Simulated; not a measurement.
All numbers below come from DFT PBE, scalar-relativistic, plane waves, PAW. Settings: cutoff 420 eV, Γ-centred meshes spaced at most about 0.3 Å⁻¹, and about 0.25 Å⁻¹ or finer for metals (2π included), Gaussian smearing. No spin polarisation.

Each guess is relaxed in cell and atoms at zero pressure, on a coarse mesh first where it starts far from rest and then on a converged one. The steps can't lower the symmetry of the start, but it can rise. Energies are static (0 K, no zero-point motion).

This guess for In₂Au isn't its lowest structure:

```
In Au
1.0
     3.69889    0.00000    0.00000
    -1.84944    3.20333    0.00000
     0.00000    0.00000    5.02786
In Au
2 1
Direct
  0.33333 0.66667 0.25000
  0.66667 0.33333 0.75000
  0.00000 0.00000 0.00000
```

Question: Where does the relaxation end?

Answer: P-3m1 at 19.9 Å³/atom → P-3m1 (cadmium iodide type) at 24.4 Å³/atom. Conventional cell: a = 3.633 Å, c = 6.399 Å. In has 3 Au at 2.87 Å, 3 In at 3.25 Å and 6 In at 3.63 Å; Au has 6 In at 2.87 Å and 6 Au at 3.63 Å.

Space group P-3m1 (No. 164). a = 3.633 Å, b = 3.633 Å, c = 6.399 Å, α = 90.00°, β = 90.00°, γ = 120.00°
```csv
atom,site,symmetry,x,y,z
In,2d,3m.,0.3333,0.6667,0.3056
Au,1a,-3m.,0.0000,0.0000,0.0000
```

Question: Compare it with the lowest In₂Au structure at this level.

Answer: It lies 117 meV/atom above the lowest of the 5 forms computed, a structure that the Crystallography Open Database (COD) lists, of the fluorite type. Space group Fm-3m (No. 225), cubic, a = 6.696 Å. Around In lie 4 Au at 2.90 Å and 6 In at 3.35 Å; Au has 8 In at 2.90 Å. That form has 25.0 Å³/atom and no gap on its mesh, nor has the guess's end. Counting all near atoms (those within 1.25 times the shortest distance at each site; a plus sign parts nearer from farther groups), the guess's end has In 3+3, Au 6 and the lowest form has In 4+6, Au 8.

Spin–orbit coupling, which can matter for Au, is left out. Some types were kept out of the candidates beforehand, so the set may lack a known form.
